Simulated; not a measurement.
Crystal: BiClO.

```
Bi Cl O
1.0
     3.88551    0.00000    0.00000
     0.00000    3.88551    0.00000
     0.00000    0.00000    7.34890
Bi Cl O
2 2 2
Direct
  0.00000 0.50000 0.67096
  0.50000 0.00000 0.32904
  0.50000 0.00000 0.85280
  0.00000 0.50000 0.14720
  0.50000 0.50000 0.50000
  0.00000 0.00000 0.50000
```

| Item | Value |
| --- | --- |
| Program | unnamed code |
| Task | relaxation of cell and atoms |
| Functional | RPBE |
| Dispersion | D3(BJ) |
| Potentials or basis | built-in PAW |
| Cutoff | 420 eV (not typed: the program's choice for these potentials) |
| k mesh | 7 × 7 × 4 |
| Occupations | fermi-dirac, width 0.05 eV |
| Spin | no spin polarisation |

At the start: volume 18.49 Å³/atom.

Task: How do energy, volume and symmetry change on relaxing?

Result: It ends after 8 steps and the volume is 16.32 Å³/atom (-11.7 %); space group P4/nmm (No. 129, to 0.05 Å).

Step by step:
```tsv
step	energy change (eV)	largest force (eV/Å)	volume (Å³)
1	0.0000	0.3758	110.95
2	-0.2298	0.7372	95.68
3	-0.3700	0.1813	98.27
4	-0.3770	0.0370	98.60
5	-0.3787	0.0092	98.09
6	-0.3683	0.0068	98.09
7	-0.3687	0.0042	97.92
8	-0.3684	0.0043	97.92
```

Final structure:
```
Bi Cl O
1.0
     3.78374    0.00000    0.00000
     0.00000    3.78374    0.00000
     0.00000    0.00000    6.83966
Bi Cl O
2 2 2
Direct
  0.00000 0.50000 0.68240
  0.50000 0.00000 0.31760
  0.50000 0.00000 0.85907
  0.00000 0.50000 0.14093
  0.50000 0.50000 0.50000
  0.00000 0.00000 0.50000
```

The cell as given is a measured one (18.49 Å³/atom); RPBE+D3(BJ) puts the equilibrium volume -11.7 % from it, thermal expansion not counted.

Caveat: the plane-wave basis is chosen anew once the cell has moved, so the energies of steps on either side of that aren't comparable; the volume moved by -12 % from the deposited cell, more than functionals usually miss; the PAW data sets come from PBE, with cores solved anew for the run's functional, which leaves a small shift of forces and pressure.

Cost: the RPBE+D3(BJ) cell relaxation behind this (6 atoms in its input) needed 8.9 s of wall time on 2 threads of AMD EPYC 9R45 (Zen 5), with a peak memory of 0.51 GiB. Launch command: `dft run input.yaml --threads 2 --pin off --max-ram 5632MiB --backend cpu --events-out ev --progress --plain --runs-dir out`. The host was shared, so the time is rough. The program was a development build.
